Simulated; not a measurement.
Crystal: ZnGeAs2.

```
CELL_PARAMETERS angstrom
-2.83500 2.83500 5.57500
2.83500 -2.83500 5.57500
2.83500 2.83500 -5.57500
ATOMIC_POSITIONS crystal
As 0.13900 0.62500 0.01400
As 0.87500 0.86100 0.48600
As 0.61100 0.12500 0.98600
As 0.37500 0.38900 0.51400
Ge 0.25000 0.75000 0.50000
Ge 0.50000 0.50000 0.00000
Zn 0.75000 0.25000 0.50000
Zn 0.00000 0.00000 0.00000
```

```yaml
Program: an electronic-structure code
Task: single point
Functional: PBEsol
Potentials_or_basis: built-in PAW
Cutoff: "420 eV (not typed: the program's choice for these potentials)"
k_mesh: 7 × 7 × 7
Occupations: fermi-dirac, width 0.05 eV
Spin: no spin polarisation
```

On this cell: pressure 0.5 GPa; largest force 0.871 eV/Å; band gap on the k mesh 0.27 eV, direct.

The same run follows on a disturbed copy (atoms moved at random, drawn with an rms of 0.05 Å):

```
As Ge Zn
1.0
    -2.83500    2.83500    5.57500
     2.83500   -2.83500    5.57500
     2.83500    2.83500   -5.57500
As Ge Zn
4 2 2
Direct
  0.14253 0.62689 0.01081
  0.87462 0.86764 0.48801
  0.60433 0.12009 0.98273
  0.37477 0.39280 0.51837
  0.24673 0.74228 0.50025
  0.50559 0.50130 0.99975
  0.74190 0.24123 0.49306
  0.00949 0.00765 0.01136
```

Question: What changes?

Answer: The energy moves by +15.2 meV/atom; pressure 0.7 GPa; largest force 1.288 eV/Å; band gap on the k mesh 0.22 eV, direct.

Forces in eV/Å, atoms in the order of the input:
```
As   0.141 -0.694 -0.560
As   0.669  0.249 -0.344
As   0.030  0.948  0.395
As  -1.274  0.183 -0.046
Ge   0.042 -0.622  0.992
Ge   0.179  0.245 -0.651
Zn   0.278 -0.021  0.516
Zn  -0.064 -0.287 -0.301
```

Stress tensor (GPa, compression positive):
```
 0.81 -0.40  0.49
-0.40  0.86 -0.32
 0.49 -0.32  0.38
```

Caveats: odd divisions of the mesh miss points on the zone boundary, where band edges often lie, so the gap on the mesh can be too wide; the PAW data sets come from PBE, with cores solved anew for the run's functional, which leaves a small shift of forces and pressure.

A k mesh can miss the band edges.

Timing: of two timed runs behind this (PBEsol single point; inputs of 8 atoms), the shorter took 10 s of wall time and the longer 42 s, on 4 threads of Arm Neoverse V2. Launch command: `dft run input.yaml --threads 4 --pin off --max-ram 11264MiB --backend cpu --events-out ev --progress --plain --runs-dir out`. The hosts were shared, and the program was a development build.
